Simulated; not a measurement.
# NiO2 (P-3m1): reference runs

Aim: a first look at NiO2 with PBE, on the cell as given and on a disturbed one, and energy against volume gives the equilibrium volume and stiffness.

Program: an electronic-structure code. These are calculated values, not measurements. Logs are shortened: lines on timing, memory, paths and dates and some standing lists are left out, and cuts for length are marked.

## (1) The structure

It takes space group P-3m1 (No. 164, trigonal). Conventional cell: a = 2.799 Å, b = 2.799 Å, c = 4.618 Å, α = 90.00°, β = 90.00°, γ = 120.00°. Ni (site symmetry -3m) is surrounded by 6 O at 1.88 Å. Around O (site symmetry 3m) lie 3 Ni at 1.88 Å.

The cell comes from a database or a generator and needn't be the stable form of this composition.

## (2) Single point, PBE, collinear spin, ferromagnetic start

The input, input.yaml:

```yaml
crystal:
  lattice:
    - [2.798781865, 0.0, 0.0]
    - [-1.3993909325, 2.4238161948, 0.0]
    - [0.0, 0.0, 4.618273]
  atoms:
    - { symbol: Ni, position: [0.0, 0.0, 0.5], spin: 1.0 }
    - { symbol: O, position: [0.3333333333, 0.6666666667, 0.293961] }
    - { symbol: O, position: [0.6666666667, 0.3333333333, 0.706039] }
hamiltonian:
  xc: pbe
  pseudopotentials: { kind: paw }
magnetization:
  spin_polarized: true
kpoints:
  mp_grid: { grid: [11, 11, 6] }
scf:
  occupations: { method: fermi_dirac, width: 0.05 }
output:
  forces: true
  stress: true
  eigenvalues: true
```

Potentials or basis: built-in PAW.

The run is started by

```sh
$ dft run input.yaml --threads 2 --pin off --max-ram 5120MiB --backend cpu --events-out ev --progress --plain --runs-dir out
```

The program printed:

```text
Warning: RAYON_NUM_THREADS=2 ignored (pool sized by the plan → 2); use --threads N
Engine: dft, aarch64-unknown-linux-gnu
Pseudopotentials: kind: paw
Pseudopotential: Ni, paw, valence charge 18, recommended cutoff 420 eV (normal), Ni.paw
Pseudopotential: O, paw, valence charge 6, recommended cutoff 420 eV (normal), O.paw
Functional definition: PBE
  parameter kappa = 0.804
  parameter beta = 0.06672455060314922
  exchange = pbe_x(kappa = kappa, mu = beta*pi^2/3)
  correlation = pbe_c(beta = beta)
Crystal: 3 atoms, lattice volume = 31.329 Å³
Basis set: ecut = 420 eV, 603 PW (Γ), exchange–correlation on 40×40×64 points (8 copies of the dense FFT grid, shifted against one another)
Bands: 20, of which v1, the nominal top of the filled ones, is band 15 counted from 1 (14 counted from 0)
Symmetry: 12 space group operations
Space group: P-3m1 (ITA 164), of the structure as read, at distance tolerance 3.2e-5 Å
Magnetic group: BNS 164.85 (UNI 1315), of the structure as read, at distance tolerance 3.2e-5 Å
k-points: 84 of 726
Non-local potential: Ni, projectors of the file, l = 0: 3, l = 1: 2, l = 2: 3, l = 3: 1
Non-local potential: O, projectors of the file, l = 0: 2, l = 1: 2, l = 2: 1
PAW form: soft (Blöchl's): semilocal exchange-correlation on the pseudo side does not see the compensation charge
PAW one-centre angular grid: Ni, 590 points (default); XC on 64 Gauss nodes
PAW one-centre angular grid: O, 110 points (default); XC on 64 Gauss nodes
Initial density: superposition of atomic densities (chi_scale 0.1, normalization cell, long waves kept (reshape's long-wave potential 0.19 eV rms))
Starting moments: Σ|m| = 1 μB on 1 of 3 sites
Initial wavefunctions: pseudopotential atomic-orbital guess
Functional: x = pbe(κ = 0.804, μ = 0.2195149727645171), c = pbe(β = 0.06672455060314922)
SCF iter   1: F=—  HF=-6970.939567 eV  |F-HF|=—  |Δ(HF+E_count)|=         —  Δρ=1.64e-1 (↑5.03e-2 ↓1.64e-1)  dr2=8.53e0  dr2_m=1.80e0  M=0.000 μB ∫|m|=0.114 μB  β_m=0.30  ethr=3.10e-3  ⟨swp⟩=5.7  Hψ=14498  notcnv=0
Mixer restart at iter 1: flushing history
preconditioner: auto → none  [insulator: Δε(μ)=0.804 eV  Ē_g=14.261 eV  σ=0.050 eV  W_gap=1.00  n_scr=8 (ndim 8)  ℏωp=31.1 eV  f_vac=0.147  D(μ)=0.00/eV (n_scr^D=0)  ε∞_Penn≈5.8]
SCF iter   2: F=—  HF=-6972.770017 eV  |F-HF|=—  |Δ(HF+E_count)|=    1.83e0  Δρ=1.27e-1 (↑1.27e-1 ↓5.20e-2)  dr2=3.84e0  dr2_m=9.43e-1  M=0.000 μB ∫|m|=0.080 μB  β_m=0.27  ethr=3.10e-3  ⟨swp⟩=3.9  Hψ=9176  notcnv=0  defer=20
SCF iter   3: F=—  HF=-6971.422755 eV  |F-HF|=—  |Δ(HF+E_count)|=    1.35e0  Δρ=6.40e-2 (↑4.51e-2 ↓6.40e-2)  dr2=4.04e-1  dr2_m=6.40e-1  M=0.000 μB ∫|m|=0.081 μB  β_m=0.36  ethr=3.10e-3  ⟨swp⟩=3.1  Hψ=7389  notcnv=0  defer=11
SCF iter   4: F=—  HF=-6971.676414 eV  |F-HF|=—  |Δ(HF+E_count)|=   2.54e-1  Δρ=2.29e-2 (↑1.41e-2 ↓2.29e-2)  dr2=5.34e-2  dr2_m=8.15e-2  M=0.000 μB ∫|m|=0.042 μB  β_m=0.43  ethr=1.35e-3  ⟨swp⟩=2.1  Hψ=5354  notcnv=0  defer=20
SCF iter   5: F=—  HF=-6971.738414 eV  |F-HF|=—  |Δ(HF+E_count)|=   6.20e-2  Δρ=2.91e-3 (↑2.80e-3 ↓2.91e-3)  dr2=3.01e-4  dr2_m=2.16e-3  M=0.000 μB ∫|m|=0.017 μB  β_m=0.70  ethr=1.78e-4  ⟨swp⟩=2.5  Hψ=5925  notcnv=0  defer=20
SCF iter   6: F=—  HF=-6971.741999 eV  |F-HF|=—  |Δ(HF+E_count)|=   3.58e-3  Δρ=1.63e-3 (↑1.05e-3 ↓1.63e-3)  dr2=1.36e-3  dr2_m=3.58e-5  M=-0.000 μB ∫|m|=0.005 μB  β_m=0.65  ethr=1.00e-6  ⟨swp⟩=2.0  Hψ=6270  notcnv=0  defer=20
SCF iter   7: F=—  HF=-6971.741816 eV  |F-HF|=—  |Δ(HF+E_count)|=   1.83e-4  Δρ=5.12e-4 (↑2.70e-4 ↓5.12e-4)  dr2=1.34e-4  dr2_m=6.27e-6  M=-0.000 μB ∫|m|=0.002 μB  β_m=0.82  ethr=1.00e-6  ⟨swp⟩=2.0  Hψ=5666  notcnv=0  defer=20
SCF iter   8: F=—  HF=-6971.741804 eV  |F-HF|=—  |Δ(HF+E_count)|=   1.20e-5  Δρ=1.61e-4 (↑1.08e-4 ↓1.61e-4)  dr2=8.98e-6  dr2_m=1.07e-6  M=-0.000 μB ∫|m|=0.001 μB  β_m=0.77  ethr=4.46e-7  ⟨swp⟩=1.5  Hψ=4038  notcnv=0  defer=20
SCF iter   9: F=—  HF=-6971.741823 eV  |F-HF|=—  |Δ(HF+E_count)|=   1.90e-5  Δρ=6.65e-5 (↑6.65e-5 ↓3.50e-5)  dr2=2.52e-6  dr2_m=1.19e-7  M=-0.000 μB ∫|m|=0.000 μB  β_m=0.88  ethr=2.99e-8  ⟨swp⟩=2.3  Hψ=5517  notcnv=0  defer=20
SCF iter  10: F=—  HF=-6971.741824 eV  |F-HF|=—  |Δ(HF+E_count)|=   5.69e-7  Δρ=3.56e-5 (↑3.56e-5 ↓1.95e-5)  dr2=6.88e-7  dr2_m=2.07e-8  M=-0.000 μB ∫|m|=0.000 μB  β_m=0.81  ethr=8.40e-9  ⟨swp⟩=1.8  Hψ=3806  notcnv=0  defer=20
SCF iter  11: F=—  HF=-6971.741824 eV  |F-HF|=—  |Δ(HF+E_count)|=   4.10e-8  Δρ=2.59e-5 (↑2.16e-5 ↓2.59e-5)  dr2=5.25e-7  dr2_m=1.40e-9  M=-0.000 μB ∫|m|=0.000 μB  β_m=0.59  ethr=2.29e-9  ⟨swp⟩=2.0  Hψ=4907  notcnv=0  defer=20
SCF iter  12: F=—  HF=-6971.741824 eV  |F-HF|=—  |Δ(HF+E_count)|=   5.20e-8  Δρ=1.24e-5 (↑1.03e-5 ↓1.24e-5)  dr2=1.18e-7  dr2_m=3.59e-10  M=-0.000 μB ∫|m|=0.000 μB  β_m=0.80  ethr=1.75e-9  ⟨swp⟩=1.0  Hψ=3360  notcnv=0  defer=20
SCF iter  13: F=—  HF=-6971.741824 eV  |F-HF|=—  |Δ(HF+E_count)|=   1.36e-8  Δρ=3.14e-6 (↑2.56e-6 ↓3.14e-6)  dr2=7.67e-9  dr2_m=2.62e-11  M=-0.000 μB ∫|m|=0.000 μB  β_m=0.73  ethr=3.95e-10  ⟨swp⟩=1.2  Hψ=3400  notcnv=0  defer=20
SCF iter  14: F=-6971.741824 eV  HF=-6971.741824 eV  |F-HF|=7.28e-11  |Δ(HF+E_count)|=  5.21e-10  Δρ=3.25e-7 (↑2.78e-7 ↓3.25e-7)  dr2=8.06e-11  dr2_m=5.95e-13  M=-0.000 μB ∫|m|=0.000 μB  ethr=2.56e-11  ⟨swp⟩=2.7  Hψ=9785  notcnv=0
SCF 1 converged in 14 iterations: F = -6971.741824 eV  dr2 = 8.06e-11
WARN: the starting moments were not kept: the SCF closed with an absolute magnetisation of 8.5e-7 μB, where they sum to 1 μB in size (1 site). That is at most 0.1 of that sum. Measured as dr2_m measures the in/out step, that magnetisation stands 4.7e-13 eV from none, at or under the dr2_threshold of 1.0e-7 eV: it is no larger than a step whose dr2_m would equal this threshold. The system may hold no moment; this SCF shows only that its start led to no more than that. To try another start: raise the starting moments (crystal.atoms[].spin, magnetization.per_species, magnetization.initial_magnetization, or on a non-collinear deck that types none of these the spinor_matrix: blocks that start its atoms; where the total moment is fixed, keep their sum and leave initial_magnetization as it is; typed ones take the place of any that the run laid by itself, positive ones on a crystal's lanthanoids without a Hubbard term where scf.initial_density.shell_occupations: [] is typed) or, if the notice of its spin-set hold's release reads "site moments contracting" or "site moments show no strong build", lengthen the hold (scf.mixing.spin_hold: { on: { confirm: 4 } }). Each may lead to a state that holds a moment. A second SCF, from the converged charge density, with the starting moments and any scf.initial_density.shell_occupations laid on it anew, would have followed, and was not run: the deck does not ask for one (magnetization.retry_lost_moments is false, the default). To let it run, set magnetization.retry_lost_moments: true and run the deck again, where that key's refused combinations let it; where memory then withholds it, that run's warning says so.
SCF converged after 14 iterations
Magnetization: -0.0000 μB (15.0000 up, 15.0000 down)
Absolute magnetization: 0.0000 μB (∫|ρ↑−ρ↓|, with the PAW one-centre terms)
Spin contamination: 0.0000 ħ² per cell (⟨S²⟩ above its minimum at these occupations)
Per-site moments (μB) at R_I (Å): [(3.0401154479925137e-7, 0.7735333730568066), (-2.0024919066479138e-7, 0.7735333730568067), (-2.002491906946371e-7, 0.7735333730568066)]
Free energy (F): -6971.741824 eV
Harris-Foulkes:  -6971.741824 eV  (|F-HF|=7.28e-11)
Internal energy: -6971.741820 eV  (E = F + TS)
E sigma→0 (E₀):  -6971.741822 eV
Entropy (-TS):   -0.000003 eV (-0.001 meV/atom)
Fermi energy:    7.790682 eV
--- Per-component energies (eV) ---
  E_band       = -503.212769
  E_kinetic    = 623.677390
  E_local      = -6058.336879  (includes V_loc(G=0)·N_el)
  E_nonlocal   = 722.068362
  E_hartree    = 2540.386227
  E_xc         = -231.082815
  E_vxc        = -295.957905  (∫ρ·V_xc dr)
  E_paw        = -1934.124278  (= ΣΔE_a)
  E_vpaw       = -575.440348  (= ΣTr[D̂ρ^β])
  E_aug_tail   = 0.004746  (compensation charges beyond the density's cutoff)
  E_ewald      = -2634.334574
  E_smearing   = -0.000003  (= −TS)
  E_closure    = 0.000000  (closes the sum)
  Σ components = -6971.741824   (vs F -6971.741824, Δ=0.00e0)
--- Forces (eV/Å), atoms counted from 1 ---
  atom   1  Ni     0.00000000     0.00000000     0.00000000
  atom   2  O      0.00000000     0.00000000     0.04171129
  atom   3  O      0.00000000     0.00000000    -0.04171129
  max |Σ_I F_I| component: 1.39e-17 eV/Å
--- Stress (GPa, compression-positive) ---
        3.614572       0.000000       0.000000
        0.000000       3.614572       0.000000
        0.000000       0.000000       1.337271
  P = ⅓ Tr σ = 2.8555 GPa (28.555 kbar)
--- Band table (eV; the first three rows and the last of 168) ---
  k-point 0 ↑: bands = ["-96.9175", "-57.3437", "-57.3437", "-57.0853", "-12.3007", "-9.8834", "1.5015", "1.8560", "1.8560", "5.1721", "5.1721", "6.2394", "6.2394", "6.5677", "6.8626", "9.5142", "9.5142", "14.9936", "18.4347", "22.2302"]
  k-point 1 ↑: bands = ["-96.9175", "-57.3437", "-57.3437", "-57.0853", "-12.2743", "-9.9305", "1.6503", "1.8580", "1.8580", "5.1714", "5.1714", "6.1732", "6.2295", "6.2295", "7.0292", "9.5240", "9.5240", "15.3255", "18.3457", "22.0382"]
  k-point 2 ↑: bands = ["-96.9175", "-57.3437", "-57.3437", "-57.0854", "-12.2187", "-10.0270", "1.8627", "1.8627", "1.9922", "5.1700", "5.1700", "5.5798", "6.2113", "6.2113", "7.1393", "9.5445", "9.5445", "16.1636", "17.9677", "21.6859"]
  k-point 83 ↓: bands = ["-96.9124", "-57.3834", "-57.3736", "-57.0772", "-10.2804", "-10.2282", "1.4940", "1.7101", "2.5684", "3.7642", "3.8952", "4.5279", "5.5205", "6.3409", "6.5228", "8.9346", "8.9469", "20.8111", "21.8469", "22.7694"]
```

It took 8.6 s on 2 threads of Arm Neoverse N1, shared host; peak memory 0.4 GiB.

What came out:

* Free energy: -6971.7418 eV
* Pressure: 2.9 GPa
* Largest force: 0.042 eV/Å
* Band gap on the k mesh: 0.96 eV, indirect (least direct gap 1.22 eV)
* Net moment: 0.00 μB per cell
* Absolute moment: 0.00 μB per cell

Forces on the atoms (eV/Å):
```
Ni   0.000  0.000  0.000
O    0.000  0.000  0.042
O    0.000  0.000 -0.042
```

Levels at points of the mesh, in eV from the valence-band top:
Spin up:
```tsv
k point	band 12	band 13	band 14	band 15	band 16	band 17	band 18	band 19
(0.00, 0.00, 0.00)	-1.04	-1.04	-0.71	-0.42	2.23	2.23	7.71	11.15
(0.00, 0.00, -0.50)	-2.00	-1.08	-1.08	-0.11	2.27	2.27	9.80	9.98
```
Spin down:
```
            k point  band 13  band 14  band 15  band 16  band 17  band 18
 (0.00, 0.00, 0.00)    -1.04    -0.71    -0.42     2.23     2.23     7.71
(0.00, 0.00, -0.50)    -1.08    -1.08    -0.11     2.27     2.27     9.80
```

Caveat: odd divisions of the mesh miss points on the zone boundary, where band edges often lie, so the gap on the mesh can be too wide; the pressure holds a Pulay correction of +0.9 GPa for the finite cutoff; the starting moments weren't kept.

(Part 1 of 3 ends here.)
